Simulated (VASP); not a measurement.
Runs of VASP 6.6.1 on TiGa11As12 (a cell with a defect). The cell holds a defect, 24 atoms: a = 11.993 Å, b = 7.996 Å, c = 7.996 Å, α = 60.00°, β = 60.00°, γ = 60.00°. 

```csv
task,level,spin,U,fixed moment (μB),cell,k mesh,grid for exact exchange (PRECFOCK),screening parameter,mesh quality,moment (μB),largest force (eV/Å)
single point,PBEsol+U,"collinear, zero start",Ti d U = 3 eV,0,as given,2 × 3 × 3,-,-,not flagged,0.00,0.10
single point,PBEsol+U,"collinear, zero start",Ti d U = 5 eV,0,as given,2 × 2 × 2,-,-,coarse,0.00,0.21
single point,PBEsol,"collinear, zero start",-,0,as given,2 × 2 × 2,-,-,coarse,0.00,0.21
relaxation of the atoms,PBEsol+U,"collinear, zero start",Ti d U = 3 eV,0,"atoms relaxed from: atoms moved at random, drawn with an rms of 0.05 Å",2 × 2 × 2,-,-,coarse,0.00,0.03
single point,PBEsol+U,"collinear, ferromagnetic start",Ti d U = 3 eV,2,as given,2 × 2 × 2,-,-,coarse,2.00,0.59
single point,HSE06,"collinear, zero start",-,0,as given,2 × 2 × 2,Fast,0.2 1/A,coarse,0.00,0.20
single point,PBEsol+U,"collinear, ferromagnetic start",Ti d U = 3 eV,-,as given,2 × 2 × 2,-,-,coarse,(a),0.03
```

Alike in all rows: potentials or basis VASP PAW PBE potentials, release 64 (Ti_sv, Ga_d, As); cutoff (eV) 350; smearing gaussian 0.03 eV.

Task: Fill in the values left out.

Result: (a) 0.01.

Caveats: some runs use coarse meshes; the PAW data sets were made with another functional, which shifts forces and pressure a little; the total moment is fixed, so each spin has its own Fermi level (some runs); the U is typed as a test and isn't derived for this compound (some runs).

Wall-clock times with 24 atoms in the input: PBEsol single point, 4.3 min; PBEsol+U single point (4 runs), 4.7 to 11 min each; HSE06 single point, 29 min; PBEsol+U relaxation, 45 min. They ran on 4 MPI ranks of Intel Xeon 6975P-C (Granite Rapids). Launch command: `mpirun -np 4 vasp_std > vasp.out`. This isn't a like-for-like benchmark. The hosts were shared with other jobs.
